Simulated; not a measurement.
Space group P6_3mc (No. 186). a = 4.256 Å, b = 4.256 Å, c = 6.865 Å, α = 90.00°, β = 90.00°, γ = 120.00°
```
atom site symmetry x y z
  Mg    2b       3m.  0.6667  0.3333  0.4981
  Se    2b       3m.  0.6667  0.3333  0.8769
```

Equation of state of this MgSe structure (not necessarily the ground state), with shape and atoms relaxed at each volume where symmetry leaves them free. Level of theory: DFT PBE, scalar-relativistic, plane waves, PAW.

Settings: cutoff 420 eV, Γ-centred mesh 6×6×4 on the computed 4-atom cell, Gaussian smearing of 0.02 eV; no spin polarisation.

```
V (Å³/atom) E − E(largest V) (meV/atom) P (GPa) gap on mesh (eV)
     23.687                        36.37     7.49              3.10
     24.495                         4.63     5.17              2.94
     25.302                       -16.25     3.19              2.83
     26.110                       -27.95     1.49              2.69
     26.918                       -31.69     0.03              2.56
     27.725                       -28.60    -1.22              2.44
     28.533                       -19.64    -2.30              2.32
     29.609                         0.00    -3.50              2.17
```

Question: Fit a third-order Birch–Murnaghan equation to E(V).

Answer: V0 = 26.94 Å³/atom, B0 = 45 GPa, B0' = 4.0.

This wurtzite form isn't the usual stable structure of the compound.

Wall time of the runs with 4 atoms in the input, where recorded: PBE fixed-volume relaxation (7 runs), 16 to 25 s each; PBE cell relaxation, 31 s. They ran on one thread of Intel Xeon Platinum 8259CL (Skylake/Cascade Lake). Each time covers all that its run computed. The hosts were shared with other jobs. The program was a development build.
